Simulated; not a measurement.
InTe: the effect of functional

Crystal: InTe.

```
Te In
1.0
     0.00000    3.08000    3.08000
     3.08000    0.00000    3.08000
     3.08000    3.08000    0.00000
Te In
1 1
Direct
  0.50000 0.50000 0.50000
  0.00000 0.00000 0.00000
```

Alike in all runs:

```yaml
Program: an electronic-structure code
Task: single point
Potentials_or_basis: all-electron PAW datasets made for the crystal
k_mesh: 6 × 6 × 6
Occupations: fermi-dirac, width 0.05 eV
Spin: no spin polarisation
```

```csv
functional,cutoff,pressure (GPa)
PBEsol,240 eV (chosen from the basis error),?
HSE06,270 eV (chosen from the basis error),1.3
PBE0,270 eV (chosen from the basis error),1.2
```

Question: What does the run with functional PBEsol give?

Answer: Pressure 0.0 GPa.

Caveats: the k mesh is thin for a metal, which can move the energy by tens of meV per atom.

The runs don't all hold the same shells in valence.

Cost: 3 timed runs behind this (inputs of 2 atoms) needed 2.1 s to 1.7 min of wall time each, on 2 threads of AMD EPYC 7R13 (Zen 3). The hosts were shared with other jobs. The program was a development build.
